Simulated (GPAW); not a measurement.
InTe: single point with LDA

InTe:

```
Te In
1.0
     3.88236    0.00000    0.00000
     0.00000    3.88236    0.00000
     0.00000    0.00000    3.88236
Te In
1 1
Cartesian
  1.9412 1.9412 1.9412
  0.0000 0.0000 0.0000
```

The cell comes from a database or a generator and needn't be the stable form of this composition.

| Property | Result |
| --- | --- |
| Program | GPAW 26.7.0 |
| Task | single point |
| Functional | LDA |
| Potentials or basis | the program's PAW data sets (release 1.2.1) made for this functional |
| Cutoff | 450 eV |
| Basis | pw |
| k mesh | 6 × 6 × 6 |
| Occupations | fermi-dirac, width 0.05 eV |
| Spin | no spin polarisation |
| Maxiter | 120 |
| Convergence | default |

The pressure is -5.3 GPa and the band gap on the k mesh is none (metal or under the smearing width).

Levels at points of the mesh, in eV from the Fermi level:
| k point | band 7 | band 8 | band 9 | band 10 | band 11 | band 12 |
| --- | --- | --- | --- | --- | --- | --- |
| (0.00, 0.00, 0.00) | -3.38 | -1.30 | -1.30 | -1.30 | 4.29 | 4.29 |
| (0.50, 0.00, 0.00) | -6.73 | -0.05 | -0.05 | 1.36 | 1.39 | 3.79 |
| (0.50, 0.50, 0.00) | -4.31 | -4.31 | -4.08 | 0.37 | 4.95 | 4.95 |
| (0.50, 0.50, 0.50) | -2.59 | -2.59 | -2.59 | -2.51 | -0.09 | -0.09 |

It took 4.7 s on 1 thread of Arm Neoverse V2, on a shared host, peak memory 0.16 GiB.

Caveat: the cutoff is short for stress and forces, so pressures can be off by a GPa or more. The run has no spin-orbit coupling, so splittings on Te are missing.
